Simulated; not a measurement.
Runs of the program on TiSeS. Symmetry: P3m1, No. 156, trigonal system. The conventional cell has a = 3.488 Å, b = 3.488 Å, c = 6.182 Å, α = 90.00°, β = 90.00°, γ = 120.00°. Around Se (site symmetry 3m) lie 3 Ti at 2.57 Å. Around Ti (site symmetry 3m) lie 3 S at 2.41 Å and 3 Se at 2.57 Å. S (site symmetry 3m) is surrounded by 3 Ti at 2.41 Å. The cell comes from a database or a generator and needn't be the stable form of this composition.

```tsv
level	cutoff (eV)	gap on the mesh (eV)	pressure (GPa)	relaxed volume (Å³/atom)
r2SCAN	500	none	0.0	(a)
BLYP	420	none	0.0	33.31
revPBE	420	none	0.0	29.89
LDA	420	none	0.0	18.61
PBEsol	420	none	0.0	(b)
```

Alike in all rows: task relaxation of cell and atoms; potentials or basis built-in PAW; no spin polarisation; cell relaxed; k mesh 9 × 9 × 5; smearing fermi-dirac 0.05 eV.

Q: Fill in the values left out.

A: (a) 21.68; (b) 19.71.

Caveats: the plane-wave basis is chosen anew once the cell has moved, so the energies of steps on either side of that aren't comparable; the PAW data sets come from PBE, with cores solved anew for the run's functional, which leaves a small shift of forces and pressure; the volume moved by over 15 % (some runs); this functional lacks dispersion, which binds the layers, so the pressure and a relaxed spacing across them are unreliable, and here the layers came unbound (some runs); this functional lacks dispersion, which binds the layers, so the pressure and a relaxed spacing across them are unreliable (some runs).

A k mesh can miss the band edges, and the runs leave out spin-orbit coupling on Se.

A gap of «none» marks a metal or a gap under the smearing width.

Runs at the PBE level aren't shown here.

Wall time of the runs with 3 atoms in the input: PBEsol cell relaxation, 59 s; LDA cell relaxation, 61 s; r2SCAN cell relaxation, 63 s; revPBE cell relaxation, 3.8 min; BLYP cell relaxation, 4.8 min. They ran on 2 threads of Intel Xeon at 2.5 GHz (Skylake/Cascade Lake). Launch command: `dft run input.yaml --threads 2 --pin off --max-ram 5632MiB --backend cpu --events-out ev --progress --plain --runs-dir out`. This isn't a like-for-like benchmark. The hosts were shared with other jobs. The program was a development build.
